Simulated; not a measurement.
Input and command of a plane-wave DFT calculation:

```yaml
crystal:
  lattice:
    - [2.9980550308, 1.7309278791, 5.9617363935]
    - [-2.9980550308, 1.7309278791, 5.9617363935]
    - [0.0, -3.4618557582, 5.9617363935]
  atoms:
    - { symbol: Cr, position: [0.33346941, 0.33346941, 0.33346941], spin: 2.9 }
    - { symbol: Cr, position: [0.66653059, 0.66653059, 0.66653059], spin: 2.9 }
    - { symbol: Cl, position: [0.7189922, 0.07437532, 0.43065408] }
    - { symbol: Cl, position: [0.92562468, 0.56934592, 0.2810078] }
    - { symbol: Cl, position: [0.07437532, 0.43065408, 0.7189922] }
    - { symbol: Cl, position: [0.56934592, 0.2810078, 0.92562468] }
    - { symbol: Cl, position: [0.2810078, 0.92562468, 0.56934592] }
    - { symbol: Cl, position: [0.43065408, 0.7189922, 0.07437532] }
basis:
  ecutwfc: 420
kpoints:
  mp_grid: { grid: [6, 6, 6] }
hamiltonian:
  xc: pbe
  dispersion: d3bj
scf:
  occupations: { method: gaussian, width: 0.02 }
output:
  forces: true
  stress: true
  eigenvalues: true
  populations: true
magnetization:
  spin_polarized: true
relax:
  adjacent_minimum: "off"
  f_tol: 0.01
  max_steps: 40
```

```bash
dft run input.yaml --threads 2 --pin off --max-ram 5120MiB --backend cpu --events-out ev --progress --plain --runs-dir out
```

Processor: Arm Neoverse V2, 2 threads, on a host shared with other jobs.

**Question.** Estimate time, memory and problem size.

**Answer.** About 41 s on 2 threads of Arm Neoverse V2, on a shared host, peak memory 0.81 GiB. It solves 46 bands at 40 k points (the mesh reduced by the symmetry that the task leaves, which can be less than the crystal's) with about 3601 plane waves, in 18 SCF iterations over 2 ionic steps.
